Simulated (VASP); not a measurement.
Crystal: TiZn3.

```xyz
4
Lattice="3.8808 0.0000 0.0000 0.0000 3.8808 0.0000 0.0000 0.0000 3.8808" Properties=species:S:1:pos:R:3 pbc="T T T"
Zn    1.9404    0.0000    1.9404
Zn    1.9404    1.9404    0.0000
Zn    0.0000    1.9404    1.9404
Ti    0.0000    0.0000    0.0000
```

The cell comes from a database or a generator and needn't be the stable form of this composition.

```yaml
Program: VASP 6.6.1
Task: single point
Functional: PBE
Potentials_or_basis: VASP PAW PBE potentials, release 64 (Zn, Ti_sv)
Cutoff: 520 eV
k_mesh: 7 × 7 × 7
Occupations: fermi-dirac, width 0.05 eV
Spin: no spin polarisation
```

On this cell: pressure 3.7 GPa; largest force zero by symmetry; band gap on the k mesh none (metal or under the smearing width).

The same run follows on a disturbed copy (atoms moved at random, drawn with an rms of 0.05 Å):

```
Zn Ti
1.0
     3.88083    0.00000    0.00000
     0.00000    3.88083    0.00000
     0.00000    0.00000    3.88083
Zn Ti
3 1
Direct
  0.51356 0.00707 0.49171
  0.50146 0.50608 0.99903
  0.99393 0.49781 0.50381
  0.00005 0.99231 0.00831
```

Problem. What changes?

Solution. The energy (extrapolated to zero smearing) moves by +7.5 meV/atom; pressure 3.9 GPa; largest force 0.547 eV/Å; band gap on the k mesh none (metal or under the smearing width).

Forces on the atoms (eV/Å):
```
Zn  -0.332 -0.115  0.294
Zn  -0.093 -0.195  0.010
Zn   0.204 -0.035  0.059
Ti   0.221  0.345 -0.363
```

Stress tensor (GPa, compression positive):
```
 4.05  0.09 -0.21
 0.09  3.90  0.02
-0.21  0.02  3.88
```

Run times: of two timed runs behind this (PBE single point; inputs of 4 atoms), the shorter took 64 s of wall time and the longer 9.2 min, on one MPI rank of Intel Xeon Platinum 8375C (Ice Lake). Launch command: `mpirun -np 1 vasp_std > vasp.out`. The hosts were shared, so the times are rough.
